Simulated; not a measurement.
# Point defect: Se interstitial in Bi2Se3

Theory: DFT PBE, scalar-relativistic, plane waves, PAW. Settings: 420 eV cutoff, 2×2×2 k-mesh, Gaussian smearing of 0.01 eV, no spin polarisation.

Host crystal, relaxed:

```
Bi Se
1.0
     2.09458    1.20931   10.50463
    -2.09458    1.20931   10.50463
     0.00000   -2.41862   10.50463
Bi Se
2 3
Direct
  0.39525 0.39525 0.39525
  0.60475 0.60475 0.60475
  0.00000 0.00000 0.00000
  0.22185 0.22185 0.22185
  0.77815 0.77815 0.77815
```

Supercell of 35 atoms, rows in host cell vectors: 2 -3 1; -1 -2 3; 0 -2 1. Atoms relax at the host's cell from a start displaced at random by 0.06 Å near the defect, so other minima may exist. The cell is small, so energies carry finite-size errors of tenths of an eV. The host's Kohn–Sham gap is 0.70 eV. Atoms are taken from and returned to the elements' standard states.

Spin-orbit coupling is left out, which matters for the bands and energies of heavy elements.

Defect: Se interstitial set at (0.500, 0.500, 0.500) of the host cell. Before relaxation its nearest neighbours are 6 Se at 2.98 Å, 2 Bi at 3.30 Å.

```tsv
charge	E_f at the valence band top (eV)	moment (μB)	largest move (Å)	atoms near the site
0	1.99	0.00	0.29	1 Bi at 2.86 Å, 1 Se at 3.01 Å, 1 Se at 3.07 Å, 2 Se at 3.09 Å, 1 Se at 3.10 Å, 1 Se at 3.11 Å, 1 Bi at 3.47 Å
```

Cost: 2 runs of about 2.7 core-hours in all, on AMD EPYC (Zen 3) (shared hosts).